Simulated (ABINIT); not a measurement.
# HgS (F-43m) in ABINIT: further runs, part 2 of 2

ABINIT 10.8.3 (patched build). The steps go on from the part before.

## 4. Equation of state, PBE+D3

Contents of run.abi:

```
# Datasets: one volume each
ndtset 7
getwfk -1
scalecart1 3*0.9795861087
scalecart2 3*0.9864848297
scalecart3 3*0.9932883884
scalecart4 3*1.0000000000
scalecart5 3*1.0066227096
scalecart6 3*1.0131594038
scalecart7 3*1.0196128224

# Pseudopotentials
pp_dirpath "./"
pseudos "Hg.GGA_PBE-JTH.xml, S.GGA_PBE-JTH.xml"

# Structure
acell 4.1377767515 4.1377767515 4.1377767515 Angstrom
rprim
     0.0000000000     0.7071067812     0.7071067812
     0.7071067812     0.0000000000     0.7071067812
     0.7071067812     0.7071067812     0.0000000000
ntypat 2
znucl 80 16
natom 2
typat 1 2
xred
     0.0000000000     0.0000000000     0.0000000000
     0.7500000000     0.7500000000     0.7500000000

# Plane-wave basis
ecut 544.227725 eV
pawecutdg 40.0

# k points
kptopt 1
ngkpt 8 8 8
nshiftk 1
shiftk 0.0 0.0 0.0

# Exchange and correlation
ixc 11
vdw_xc 6

# Bands and occupations
nband 13
occopt 3
tsmear 0.05 eV

# SCF cycle
nstep 100
tolvrs 1.0e-9

# Output
iomode 3
prtwf 1
prtden 0
prteig 0
prtebands 0
```

Potentials or basis: JTH PAW PBE v2.0.

Launch:

```console
abinit run.abi > log 2>&1
```

run.abo:

```text
.Version 10.8.3 of ABINIT
 DATASET    1 : space group F-4 3 m (#216); Bravais cF (face-center cubic)
================================================================================
 Values of the parameters that define the memory need for DATASET  1.
     intxc =       0    ionmov =       0      iscf =      17    lmnmax =      18
     lnmax =       6     mgfft =      32  mpssoang =       3    mqgrid =    3001
     natom =       2  nloc_mem =       2    nspden =       1   nspinor =       1
    nsppol =       1      nsym =      24    n1xccc =       1    ntypat =       2
    occopt =       3   xclevel =       2
       mpw =        1374          nfft =       32768          nkpt =          29
 PAW method is used; the additional fine FFT grid is defined by:
   mgfftf=        45    nfftf =     91125
================================================================================
================================================================================
[... 71 lines left out ...]
 DATASET    7 : space group F-4 3 m (#216); Bravais cF (face-center cubic)
================================================================================
 Values of the parameters that define the memory need for DATASET  7.
     intxc =       0    ionmov =       0      iscf =      17    lmnmax =      18
     lnmax =       6     mgfft =      36  mpssoang =       3    mqgrid =    3001
     natom =       2  nloc_mem =       2    nspden =       1   nspinor =       1
    nsppol =       1      nsym =      24    n1xccc =       1    ntypat =       2
    occopt =       3   xclevel =       2
       mpw =        1543          nfft =       46656          nkpt =          29
 PAW method is used; the additional fine FFT grid is defined by:
   mgfftf=        48    nfftf =    110592
================================================================================
================================================================================

--------------------------------------------------------------------------------
------------- Echo of variables that govern the present computation ------------
--------------------------------------------------------------------------------
 -outvars: echo values of preprocessed input variables --------
            acell      7.8192648305E+00  7.8192648305E+00  7.8192648305E+00 Bohr
              amu      2.00590000E+02  3.20660000E+01
             ecut      2.00000000E+01 Hartree
           getwfk          -1
              ixc          11
           jdtset        1    2    3    4    5    6    7
         kptrlatt        8    0    0      0    8    0      0    0    8
          kptrlen1     6.12771457E+01
          kptrlen2     6.17086891E+01
          kptrlen3     6.21342797E+01
          kptrlen4     6.25541186E+01
          kptrlen5     6.29683964E+01
          kptrlen6     6.33772936E+01
          kptrlen7     6.37809815E+01
            natom           2
            nband          13
           ndtset           7
            ngfft1         32      32      32
            ngfft2         32      32      32
            ngfft3         32      32      32
            ngfft4         32      32      32
            ngfft5         32      32      32
            ngfft6         32      32      32
            ngfft7         36      36      36
          ngfftdg1         45      45      45
          ngfftdg2         45      45      45
          ngfftdg3         48      48      48
          ngfftdg4         48      48      48
          ngfftdg5         48      48      48
          ngfftdg6         48      48      48
[... 55 lines left out ...]
                       8.1814935948E+00  8.1814935948E+00  8.1814935948E+00
            xcart3     0.0000000000E+00  0.0000000000E+00  0.0000000000E+00
                       8.2379194721E+00  8.2379194721E+00  8.2379194721E+00
            xcart4     0.0000000000E+00  0.0000000000E+00  0.0000000000E+00
                       8.2935827785E+00  8.2935827785E+00  8.2935827785E+00
            xcart5     0.0000000000E+00  0.0000000000E+00  0.0000000000E+00
                       8.3485087687E+00  8.3485087687E+00  8.3485087687E+00
            xcart6     0.0000000000E+00  0.0000000000E+00  0.0000000000E+00
                       8.4027213832E+00  8.4027213832E+00  8.4027213832E+00
            xcart7     0.0000000000E+00  0.0000000000E+00  0.0000000000E+00
                       8.4562433445E+00  8.4562433445E+00  8.4562433445E+00
             xred      0.0000000000E+00  0.0000000000E+00  0.0000000000E+00
                       7.5000000000E-01  7.5000000000E-01  7.5000000000E-01
            znucl       80.00000   16.00000

================================================================================

 chkinp: Checking input parameters for consistency, jdtset=   1.

 chkinp: Checking input parameters for consistency, jdtset=   2.
[... 40 lines left out ...]
 getcut: wavevector=  0.0000  0.0000  0.0000  ngfft=  45  45  45
         ecut(hartree)=     40.000   => boxcut(ratio)=   2.01766

--- Pseudopotential description ------------------------------------------------
- pspini: atom type   1  psp file is ./Hg.GGA_PBE-JTH.xml
 Pseudopotential format is: paw10
 basis_size (lnmax)=  6 (lmn_size= 18), orbitals=   0   0   1   1   2   2
 Spheres core radius: rc_sph= 2.40020299
 Shapefunction is SIN type: shapef(r)=[sin(pi*r/rshp)/(pi*r/rshp)]**2
 Radius for shape functions =  2.25617906
 Compensation charge density is not taken into account in XC energy/potential

- pspini: atom type   2  psp file is ./S.GGA_PBE-JTH.xml
 Pseudopotential format is: paw10
 basis_size (lnmax)=  4 (lmn_size=  8), orbitals=   0   0   1   1
 Spheres core radius: rc_sph= 1.90380259
 Shapefunction is SIN type: shapef(r)=[sin(pi*r/rshp)/(pi*r/rshp)]**2
 Radius for shape functions =  1.40128485
 Compensation charge density is not taken into account in XC energy/potential

   8.28133943E+02                                ecore*ucvol(ha*bohr**3)
--------------------------------------------------------------------------------

[... 1143 lines left out ...]
 getcut: wavevector=  0.0000  0.0000  0.0000  ngfft=  36  36  36
         ecut(hartree)=     20.000   => boxcut(ratio)=   2.24296

 getcut : COMMENT -
  Note that boxcut > 2.2 ; recall that boxcut=Gcut(box)/Gcut(sphere) = 2
  is sufficient for exact treatment of convolution.
  Such a large boxcut is a waste : you could raise ecut
  e.g. ecut=   25.154306 Hartrees makes boxcut=2

 Fine grid specifications (used for densities):

 getcut: wavevector=  0.0000  0.0000  0.0000  ngfft=  48  48  48
         ecut(hartree)=     40.000   => boxcut(ratio)=   2.11468
--------------------------------------------------------------------------------
[... 151 lines left out ...]
-Cartesian components of stress tensor (GPa)         [Pressure= -1.7112E+00 GPa]
- sigma(1 1)=  1.71124308E+00  sigma(3 2)=  0.00000000E+00
- sigma(2 2)=  1.71124308E+00  sigma(3 1)=  0.00000000E+00
- sigma(3 3)=  1.71124308E+00  sigma(2 1)=  0.00000000E+00

== END DATASET(S) ==============================================================
================================================================================

 -outvars: echo values of variables after computation  --------
            acell      7.8192648305E+00  7.8192648305E+00  7.8192648305E+00 Bohr
           etotal1    -5.2571942407E+01
           etotal2    -5.2573243755E+01
           etotal3    -5.2574163137E+01
           etotal4    -5.2574721936E+01
           etotal5    -5.2574975786E+01
           etotal6    -5.2574955812E+01
           etotal7    -5.2574697414E+01
            fcart1    -4.6607613881E-30  2.3303806940E-30  1.5535871294E-30
                       4.6607613881E-30 -2.3303806940E-30 -1.5535871294E-30
            fcart2    -0.0000000000E+00 -2.3140837924E-30 -0.0000000000E+00
                      -0.0000000000E+00  2.3140837924E-30 -0.0000000000E+00
            fcart3    -3.0643112078E-30 -2.6812723068E-30  5.3625446136E-30
                       3.0643112078E-30  2.6812723068E-30 -5.3625446136E-30
            fcart4    -2.2828085559E-30 -1.5218723706E-29  8.3702980381E-30
                       2.2828085559E-30  1.5218723706E-29 -8.3702980381E-30
            fcart5    -0.0000000000E+00 -0.0000000000E+00 -0.0000000000E+00
                      -0.0000000000E+00 -0.0000000000E+00 -0.0000000000E+00
[... 38 lines left out ...]
                       0.0000000000E+00  0.0000000000E+00  0.0000000000E+00
           xangst1     0.0000000000E+00  0.0000000000E+00  0.0000000000E+00
                       4.2991830243E+00  4.2991830243E+00  4.2991830243E+00
           xangst2     0.0000000000E+00  0.0000000000E+00  0.0000000000E+00
                       4.3294599586E+00  4.3294599586E+00  4.3294599586E+00
           xangst3     0.0000000000E+00  0.0000000000E+00  0.0000000000E+00
                       4.3593192469E+00  4.3593192469E+00  4.3593192469E+00
           xangst4     0.0000000000E+00  0.0000000000E+00  0.0000000000E+00
                       4.3887750001E+00  4.3887750001E+00  4.3887750001E+00
           xangst5     0.0000000000E+00  0.0000000000E+00  0.0000000000E+00
                       4.4178405824E+00  4.4178405824E+00  4.4178405824E+00
           xangst6     0.0000000000E+00  0.0000000000E+00  0.0000000000E+00
                       4.4465286625E+00  4.4465286625E+00  4.4465286625E+00
           xangst7     0.0000000000E+00  0.0000000000E+00  0.0000000000E+00
                       4.4748512647E+00  4.4748512647E+00  4.4748512647E+00
             xred      0.0000000000E+00  0.0000000000E+00  0.0000000000E+00
                       7.5000000000E-01  7.5000000000E-01  7.5000000000E-01
 Calculation completed.
```

Results:

- Equilibrium volume: 25.76 Å³/atom
- Bulk modulus: 58 GPa
- Pressure derivative of the bulk modulus: 5.3 (rough: it moves with the points fitted)

Energy against volume, from the lowest point:
```tsv
volume (Å³/atom)	energy (meV/atom)
23.544	41.27
24.045	23.57
24.546	11.06
25.047	3.45
25.548	0.00
26.049	0.27
26.550	3.79
```

Caveat: pressures at fixed basis lie under the slope of the energies. Zero-point motion and thermal expansion aren't in these numbers.

## 5. Band structure, LDA-PZ

Contents of run.abi:

```
ndtset 2

pp_dirpath "./"
pseudos "Hg.upf, S.upf"

acell 3*1.0
rprim
     0.0000000000     5.5290551817     5.5290551817
     5.5290551817     0.0000000000     5.5290551817
     5.5290551817     5.5290551817     0.0000000000
ntypat 2
znucl 80 16
natom 2
typat 1 2
xcart
     0.0000000000     0.0000000000     0.0000000000
     8.2935827726     8.2935827726     8.2935827726

ecut 816.341587 eV

ixc 2

occopt 3
tsmear 0.00183747

nstep 100

iomode 3
prtwf 0
prteig 0
prtebands 0
enunit 2
prtden1 1

kptopt1 1
ngkpt1 8 8 8
nshiftk1 1
shiftk1 0.0 0.0 0.0
nband1 17
tolvrs1 1.0e-10

iscf2 -2
getden2 1
nband2 21
nbdbuf2 2
tolwfr2 1.0e-12
kptopt2 -9
ndivsm2 6
prteig2 1
prtvol2 -3
kptbounds2
     0.0000000000     0.0000000000     0.0000000000
     0.5000000000     0.0000000000     0.5000000000
     0.5000000000     0.2500000000     0.7500000000
     0.3750000000     0.3750000000     0.7500000000
     0.0000000000     0.0000000000     0.0000000000
     0.5000000000     0.5000000000     0.5000000000
     0.6250000000     0.2500000000     0.6250000000
     0.5000000000     0.2500000000     0.7500000000
     0.5000000000     0.5000000000     0.5000000000
     0.3750000000     0.3750000000     0.7500000000
```

Potentials or basis: PseudoDojo NC SR LDA v0.4.1 standard.

Launch:

```console
abinit run.abi > log 2>&1
```

Results (log left out):

- Free energy: -4837.6543 eV
- Pressure: -1.5 GPa
- Band gap on the k mesh: none (metal or under the smearing width)
- Valence electrons inside the program's atomic spheres: Hg 16.51; S 3.85

Levels at the corners of the path, in eV from the Fermi level:
```
point  band 10  band 11  band 12  band 13  band 14  band 15  band 16  band 17
    Γ    -6.27    -0.73    -0.06    -0.06    -0.06     5.78     5.78     5.78
    X    -5.84    -5.01    -2.43    -2.43     3.03     3.14     8.16     9.99
    W    -5.48    -5.31    -2.95    -2.43     3.66     5.05     6.48     7.54
    K    -5.64    -5.25    -3.00    -1.98     3.13     4.46     7.79     8.30
    Γ    -6.27    -0.73    -0.06    -0.06    -0.06     5.78     5.78     5.78
    L    -5.87    -5.69    -1.05    -1.05     1.35     6.53     6.53     6.62
    U    -5.64    -5.25    -3.00    -1.98     3.13     4.46     7.79     8.30
    W    -5.48    -5.31    -2.95    -2.43     3.66     5.05     6.48     7.54
    L    -5.87    -5.69    -1.05    -1.05     1.35     6.53     6.53     6.62
    K    -5.64    -5.25    -3.00    -1.98     3.13     4.46     7.79     8.30
```

Caveat: spin-orbit coupling is left out, which moves the levels of the heavy elements.

## 6. Band structure, revPBE

Changes to run.abi since step 5:

```diff
@@ -18,5 +18,5 @@
 
-ecut 816.341587 eV
+ecut 33.0
 
-ixc 2
+ixc 14
 
@@ -31,4 +31,7 @@
 prtebands 0
-enunit 2
 prtden1 1
+prtvha1 1
+prtvclmb1 1
+prtpot1 1
+prtelf1 1
 
@@ -47,5 +50,4 @@
 kptopt2 -9
-ndivsm2 6
+ndivsm2 8
 prteig2 1
-prtvol2 -3
 kptbounds2
```

Potentials or basis: PseudoDojo NC SR PBE v0.4.1 standard.

Launch:

```console
abinit run.abi > log 2>&1
```

run.abo:

```text
.Version 10.8.3 of ABINIT
 DATASET    1 : space group F-4 3 m (#216); Bravais cF (face-center cubic)
================================================================================
 Values of the parameters that define the memory need for DATASET  1.
     intxc =       0    ionmov =       0      iscf =       7    lmnmax =       7
     lnmax =       7     mgfft =      45  mpssoang =       4    mqgrid =    3001
     natom =       2  nloc_mem =       1    nspden =       1   nspinor =       1
    nsppol =       1      nsym =      24    n1xccc =    2501    ntypat =       2
    occopt =       3   xclevel =       2
       mpw =        3080          nfft =       91125          nkpt =          29
================================================================================
================================================================================

 DATASET    2 : space group F-4 3 m (#216); Bravais cF (face-center cubic)
[... 2000 lines left out ...]
 kpt# 139, nband= 21, wtk=  1.00000, kpt=  0.3750  0.3750  0.7500 (reduced coord)
  -4.01279   -2.11472   -2.11471   -2.11470   -0.26961   -0.05867   -0.04922   -0.04186
  -0.03177   -0.01109    0.00552    0.08787    0.12331    0.31656    0.36928    0.49739
   0.50680    0.53278    0.62052    0.68582    0.71484

== END DATASET(S) ==============================================================
================================================================================

 -outvars: echo values of variables after computation  --------
            acell      1.0000000000E+00  1.0000000000E+00  1.0000000000E+00 Bohr
           etotal1    -1.7769728022E+02
            fcart1    -0.0000000000E+00 -0.0000000000E+00 -0.0000000000E+00
                      -0.0000000000E+00 -0.0000000000E+00 -0.0000000000E+00
            rprim      0.0000000000E+00  5.5290551817E+00  5.5290551817E+00
                       5.5290551817E+00  0.0000000000E+00  5.5290551817E+00
                       5.5290551817E+00  5.5290551817E+00  0.0000000000E+00
           strten1    -1.9336299682E-04 -1.9336299682E-04 -1.9336299682E-04
                       0.0000000000E+00  0.0000000000E+00  0.0000000000E+00
           xangst      0.0000000000E+00  0.0000000000E+00  0.0000000000E+00
                       4.3887749970E+00  4.3887749970E+00  4.3887749970E+00
             xred      0.0000000000E+00  0.0000000000E+00  0.0000000000E+00
                       7.5000000000E-01  7.5000000000E-01  7.5000000000E-01
 Calculation completed.
```

What came out:

```
Free energy                                           : -4835.3893 eV
Pressure                                              : 5.7 GPa
Band gap on the k mesh                                : none (metal or under the smearing width)
Valence electrons inside the program's atomic spheres : Hg 16.49; S 3.88
```

Levels at the corners of the path, in eV from the Fermi level:
| point | band 9 | band 10 | band 11 | band 12 | band 13 | band 14 | band 15 | band 16 | band 17 | band 18 |
| --- | --- | --- | --- | --- | --- | --- | --- | --- | --- | --- |
| Γ | -6.23 | -6.23 | -0.41 | -0.06 | -0.06 | -0.06 | 6.01 | 6.01 | 6.01 | 10.15 |
| X | -6.07 | -5.79 | -4.89 | -2.37 | -2.37 | 3.23 | 3.52 | 8.64 | 10.26 | 10.26 |
| W | -6.29 | -5.45 | -5.18 | -2.84 | -2.35 | 3.78 | 5.37 | 6.80 | 8.00 | 10.63 |
| K | -6.15 | -5.59 | -5.13 | -2.89 | -1.93 | 3.33 | 4.76 | 8.25 | 8.51 | 9.21 |
| Γ | -6.23 | -6.23 | -0.41 | -0.06 | -0.06 | -0.06 | 6.01 | 6.01 | 6.01 | 10.15 |
| L | -6.16 | -5.82 | -5.52 | -1.03 | -1.03 | 1.62 | 6.76 | 6.76 | 7.02 | 10.32 |
| U | -6.15 | -5.59 | -5.13 | -2.89 | -1.93 | 3.33 | 4.76 | 8.25 | 8.51 | 9.21 |
| W | -6.29 | -5.45 | -5.18 | -2.84 | -2.35 | 3.78 | 5.37 | 6.80 | 8.00 | 10.63 |
| L | -6.16 | -5.82 | -5.52 | -1.03 | -1.03 | 1.62 | 6.76 | 6.76 | 7.02 | 10.32 |
| K | -6.15 | -5.59 | -5.13 | -2.89 | -1.93 | 3.33 | 4.76 | 8.25 | 8.51 | 9.21 |

Caveat: the potentials were made for another functional, which shifts forces and pressure; spin-orbit coupling is left out, which moves the levels of the heavy elements.

## 7. Summary

```csv
task,level,potentials or basis,cutoff (eV),fine-grid cutoff,gap on the mesh (eV),pressure (GPa)
band structure,PBE,JTH PAW PBE v2.0,544,1088.46 eV,none,4.3
band structure,BP86,JTH PAW PBE v2.0,544,1088.46 eV,none,4.7
equation of state,PBE+D3,JTH PAW PBE v2.0,544,1088.46 eV,-,-
band structure,LDA-PZ,PseudoDojo NC SR LDA v0.4.1 standard,816,-,none,-1.5
band structure,revPBE,PseudoDojo NC SR PBE v0.4.1 standard,898,-,none,5.7
```

Alike in all rows: no spin polarisation; cell as given; k mesh 8 × 8 × 8; smearing fermi-dirac 0.05 eV.

Caveats: spin-orbit coupling is left out, which moves the levels of the heavy elements (some runs); the PAW data sets were made with another functional, which shifts forces and pressure a little (some runs); pressures at fixed basis lie under the slope of the energies (some runs); the potentials were made for another functional, which shifts forces and pressure (some runs).

Absolute energies hang on the potentials; compare differences alone.
